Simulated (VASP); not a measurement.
Wanted: the native input for a VASP 6.6.1 run.

```
Task                   : band structure
Functional             : revTPSS
Potentials or basis    : VASP PAW PBE potentials, release 64 (In_d, As)
Cutoff                 : 520 eV
k mesh                 : 7 × 7 × 4
Occupations            : fermi-dirac, width 0.05 eV
Spin                   : no spin polarisation
Further INCAR settings : ALGO = Normal; EDIFF = 1e-06; NBANDS = 26
```

The structure of InAs lies in POSCAR:

```
InAs
1.0
    4.3113997005      0.0000000000      0.0000000000
   -2.1556998503      3.7337816665      0.0000000000
    0.0000000000      0.0000000000      7.0887855800
In As
2 2
Direct
    0.3333333333      0.6666666667      0.0005881400
    0.6666666667      0.3333333333      0.5005881400
    0.3333333333      0.6666666667      0.3749118600
    0.6666666667      0.3333333333      0.8749118600
```

Measurements of this composition are mostly on another form, of space group No. 216.

The input as run:

INCAR

```
PREC     = Accurate       # precision mode
ENCUT    = 520            # plane-wave cutoff, eV
EDIFF    = 1E-6           # SCF threshold, eV
ISMEAR   = -1             # smearing method
SIGMA    = 0.05           # smearing width, eV
LREAL    = False          # projectors in reciprocal space
LASPH    = True           # aspherical terms in the spheres
NELM     = 100            # most SCF steps
ALGO     = Normal         # electronic algorithm
ISIF     = 2              # what is computed and relaxed
LWAVE    = False          # write WAVECAR
LCHARG   = False          # write CHGCAR
METAGGA  = RTPSS          # meta-GGA
LMIXTAU  = True         
NBANDS   = 26             # bands
```

KPOINTS

```
regular mesh
0
Gamma
  7 7 4
```

KPOINTS_OPT

```
path GMKGALHA,LM,KH
20
line-mode
reciprocal
 0.0000000000  0.0000000000  0.0000000000  G
 0.5000000000  0.0000000000  0.0000000000  M

 0.5000000000  0.0000000000  0.0000000000  M
 0.3333333333  0.3333333333  0.0000000000  K

 0.3333333333  0.3333333333  0.0000000000  K
 0.0000000000  0.0000000000  0.0000000000  G

 0.0000000000  0.0000000000  0.0000000000  G
 0.0000000000  0.0000000000  0.5000000000  A

 0.0000000000  0.0000000000  0.5000000000  A
 0.5000000000  0.0000000000  0.5000000000  L

 0.5000000000  0.0000000000  0.5000000000  L
 0.3333333333  0.3333333333  0.5000000000  H

 0.3333333333  0.3333333333  0.5000000000  H
 0.0000000000  0.0000000000  0.5000000000  A

 0.5000000000  0.0000000000  0.5000000000  L
 0.5000000000  0.0000000000  0.0000000000  M

 0.3333333333  0.3333333333  0.0000000000  K
 0.3333333333  0.3333333333  0.5000000000  H
```

Potentials or basis: VASP PAW PBE potentials, release 64 (In_d, As).

Run with:

```console
$ cat potpaw_PBE.64/In_d/POTCAR potpaw_PBE.64/As/POTCAR > POTCAR
$ mpirun -np 1 vasp_std > vasp.out
```

It gave:

| Quantity | Value |
| --- | --- |
| Pressure | 0.1 GPa |
| Largest force | 0.004 eV/Å |
| Band gap along the path | none (metal or under the smearing width) |

Caveat: the PAW data sets were made with another functional, which shifts forces and pressure a little; spin-orbit coupling is left out, which moves the levels of the heavy elements; this crystal is a semiconductor, whose small gap the functional closes, so the metal is an error of the method.

It took 9.2 min on 1 thread of Intel(R) Xeon(R) 6975P-C (Granite Rapids) (shared host), peak memory 0.29 GiB.
